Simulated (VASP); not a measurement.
# GaAs: anharmonic free energy by thermodynamic integration

GaAs, F-43m (no. 216), 64 atoms in the cell. PBE, thermodynamic integration from the harmonic crystal; PAW potentials As, Ga (PBE set).

Temperature (K): 1050; Time per coupling point (ps): 20; Force field (from an earlier run): trained on the fly.

## Input

INCAR.step1:
```
SYSTEM = GaAs
PREC = Normal
ENCUT = 240
ISYM = 0
ISMEAR = 0
SIGMA = 0.05
LWAVE = .False.
LCHARG = .False.
ML_LMLFF = .True.
ML_MODE = run
NWRITE = 0
IBRION = 0
ISIF = 2
TEBEG = 1050
POTIM = 2.0
RANDOM_SEED = 143423 0 0
MDALGO = 4
NHC_PERIOD = 40
NHC_NCHAINS = 3
SCALEE = 0.019855
NSW = 10000
ML_OUTBLOCK = 10
```

INCAR.step2, as INCAR.step1 but for:
```
- RANDOM_SEED = 143423 0 0
- SCALEE = 0.019855
+ RANDOM_SEED = 475447 0 0
+ SCALEE = 0.101667
```

INCAR.step3 to INCAR.step8 change the same tags again: RANDOM_SEED = 477240 0 0, 94352 0 0, 283911 0 0, 936669 0 0, 90708 0 0, 496860 0 0; SCALEE = 0.237234, 0.408283, 0.591717, 0.762766, 0.898333, 0.980145.

KPOINTS:
```
k-points
0
Gamma
  1 1 1
```

POSCAR:
```
GaAs
   1.00000000000000
    11.3073999999999995    0.0000000000000000    0.0000000000000000
     0.0000000000000000   11.3073999999999995    0.0000000000000000
     0.0000000000000000    0.0000000000000000   11.3073999999999995
  As              Ga
    32    32
Direct
     0.0979620642892443    0.1555530398511776    0.1247855062730143
     0.0979621190309995    0.1555544021593765    0.6247843709008002
     0.0979625796002242    0.6555531246823615    0.1247837092394647
     0.0979632409359543    0.6555530720514255    0.6247851451105731
     0.5979623390208731    0.1555542788372761    0.1247846464129706
     0.5979631772036739    0.1555532189444302    0.6247860729440221
     0.5979622218196633    0.6555526222150105    0.1247869021237823
     0.5979628829593991    0.6555542407861290    0.6247841885205331
     0.0979615898640688    0.4055527001463304    0.3747847418955516
     0.0979620723862388    0.4055528012666751    0.8747854953568596
     0.0979624141507498    0.9055527011565964    0.3747847696428658
     0.0979621838440293    0.9055547803535617    0.8747841401918482
     0.5979623265605565    0.4055534990108943    0.3747853770799287
     0.5979625849370298    0.4055538809641950    0.8747843437571836
     0.5979624782906803    0.9055545896367906    0.3747840768635039
     0.5979621293349261    0.9055532713368577    0.8747856248818087
     0.3479627942672706    0.1555537584737460    0.3747850467095768
     0.3479620012058666    0.1555540407867133    0.8747848839085676
     0.3479617181927732    0.6555530681647110    0.3747847987547555
     0.3479633790816893    0.6555537223904484    0.8747845563026931
     0.8479620643709755    0.1555528081014881    0.3747854357365607
     0.8479627227651695    0.1555531560862038    0.8747845641826296
     0.8479629144658007    0.6555538701832936    0.3747847781946121
     0.8479621840806604    0.6555535424415148    0.8747850582016474
     0.3479626743281986    0.4055548825538276    0.1247857992508519
     0.3479618314226160    0.4055536265464260    0.6247847507675841
     0.3479614033545952    0.9055534722635721    0.1247850232805104
     0.3479626718532022    0.9055539663167937    0.6247842465927037
     0.8479624141012124    0.4055532641538486    0.1247847517714439
     0.8479620916428079    0.4055537725537914    0.6247834684385102
     0.8479626982517399    0.9055526440458236    0.1247851736785910
     0.8479630262860521    0.9055531814023088    0.6247844858562670
     0.9729622339134502    0.0305532433686808    0.9997851182393422
     0.9729630565621185    0.0305529676972938    0.4997858117954736
     0.9729620171688014    0.5305537847103392    0.9997847029335032
     0.9729629274953194    0.5305536740885843    0.4997854355065788
     0.4729623904009476    0.0305541267930024    0.9997850155134131
     0.4729629077486026    0.0305549008585788    0.4997848234080672
     0.4729626501983168    0.5305536943110486    0.9997846884647750
     0.4729627153996943    0.5305543732336229    0.4997855751602128
     0.9729604031189848    0.2805520169453302    0.2497857737447826
     0.9729618823747663    0.2805540670895906    0.7497841049213783
     0.9729625873132385    0.7805522895624843    0.2497846787772526
     0.9729629235453029    0.7805526981197924    0.7497854651044472
     0.4729625102691193    0.2805538689169483    0.2497852228462001
     0.4729621273794914    0.2805540809868490    0.7497843408119528
     0.4729618292525345    0.7805531948453357    0.2497854135334448
     0.4729630440226480    0.7805537656821877    0.7497838878147218
     0.2229629061575645    0.0305531886345120    0.2497862584661108
     0.2229620401375771    0.0305545005403975    0.7497843529751587
     0.2229614550145677    0.5305532471074258    0.2497853899959843
     0.2229622568756445    0.5305525144581975    0.7497861181568554
     0.7229625972155180    0.0305536245003415    0.2497836391132056
     0.7229629202899248    0.0305523611379895    0.7497851296460102
     0.7229632590851841    0.5305526102172455    0.2497861842294932
     0.7229633364844815    0.5305540552515591    0.7497840950628624
     0.2229618758758005    0.2805538167055663    0.9997861981493449
     0.2229624713502243    0.2805541433547044    0.4997841903007926
     0.2229628856019131    0.7805543023533894    0.9997837491885758
     0.2229625215045285    0.7805530622090193    0.4997847190505901
     0.7229627796561903    0.2805536581930330    0.9997839813336588
     0.7229615308733102    0.2805534715216632    0.4997847271631679
     0.7229616548709968    0.7805523990834242    0.9997858602906344
     0.7229623085865257    0.7805545718686104    0.4997838029475748
```

Commands (each step's output is kept before the next begins):
```
cat potpaw_PBE.64/As/POTCAR potpaw_PBE.64/Ga/POTCAR > POTCAR
cp ../ML_FF ML_FF
cp ../DYNMATFULL DYNMATFULL
cp ../POSCAR.min POSCAR
cp INCAR.step1 INCAR
mpirun -np 8 vasp_gam > vasp.out
cp ../POSCAR.min POSCAR
cp INCAR.step2 INCAR
mpirun -np 8 vasp_gam > vasp.out
cp ../POSCAR.min POSCAR
cp INCAR.step3 INCAR
mpirun -np 8 vasp_gam > vasp.out
cp ../POSCAR.min POSCAR
cp INCAR.step4 INCAR
mpirun -np 8 vasp_gam > vasp.out
cp ../POSCAR.min POSCAR
cp INCAR.step5 INCAR
mpirun -np 8 vasp_gam > vasp.out
cp ../POSCAR.min POSCAR
cp INCAR.step6 INCAR
mpirun -np 8 vasp_gam > vasp.out
cp ../POSCAR.min POSCAR
cp INCAR.step7 INCAR
mpirun -np 8 vasp_gam > vasp.out
cp ../POSCAR.min POSCAR
cp INCAR.step8 INCAR
mpirun -np 8 vasp_gam > vasp.out
```

## Result

- Anharmonic free energy (meV/atom): -11.1
- Standard error (meV/atom): 0.1
- Harmonic free energy, classical (meV/atom): -403
- Sampled time (ps): 160.0

Integrand over the coupling parameter:

| Lambda | Weight | Integrand (meV/atom) | Standard error |
|---|---|---|---|
| 0.0199 | 0.0506 | -3.88 | 0.17 |
| 0.1017 | 0.1112 | -5.09 | 0.21 |
| 0.2372 | 0.1569 | -7.25 | 0.16 |
| 0.4083 | 0.1813 | -7.72 | 0.19 |
| 0.5917 | 0.1813 | -11.61 | 0.16 |
| 0.7628 | 0.1569 | -15.70 | 0.43 |
| 0.8983 | 0.1112 | -18.86 | 0.67 |
| 0.9801 | 0.0506 | -21.64 | 0.72 |

Limits: ML_FF is the force field of an earlier training run on this subject; POSCAR.min is its relaxed minimum; DYNMATFULL holds the modes at that minimum; forces come from a force field fitted to DFT on this subject alone.

VASP 6.6.1 took 145 s on 8 cores (Intel Xeon Platinum 8559C (Emerald Rapids)), a shared host.
